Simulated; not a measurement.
# What moves the pressure of LiAg?

```yaml
crystal:
  lattice:
    - [3.12274, 0.00000, 0.00000]
    - [0.00000, 3.12274, 0.00000]
    - [0.00000, 0.00000, 3.12274]
  atoms:
    - { symbol: Li, position: [0.50000, 0.50000, 0.50000] }
    - { symbol: Ag, position: [0.00000, 0.00000, 0.00000] }
```

Atoms are numbered in the order listed.

Structure from Materials Project entry mp-2426 (possibly hypothetical), not relaxed further.

These are results of DFT, LDA, all-electron LAPW, scalar-relativistic, not measurements.

Sampling and basis: a Γ-centred 12×12×12 k mesh, Fermi–Dirac smearing of 0.05 eV, basis error target 1 meV/atom, no spin polarisation.

In this reference run the pressure is -3.7 GPa (positive in compression). Each change below is made alone, on the same k mesh, with fractional coordinates held unless an atom is moved; x, y and z are the Cartesian axes.

(1) Order the changes by the shift of the pressure, most negative first.
A. volume scaled by 0.98
B. volume scaled by 1.02
C. functional pbesol
D. functional pbe
E. spin-orbit coupling on
F. no relativity

Results:

(1) B (-0.7 GPa), E (-0.1 GPa), A (+0.8 GPa), C (+3.0 GPa), F (+3.3 GPa), D (+6.1 GPa).

Run times: 7 timed runs behind this (inputs of 2 atoms) took 5.9 to 45 s of wall time each (median 9 s), on one thread (processor not recorded). Launch command of the longest: `dft run input.yaml --threads 1 --pin off --max-ram 2048MiB --backend cpu --events-out ev --progress --plain --runs-dir out`. The program was a development build.
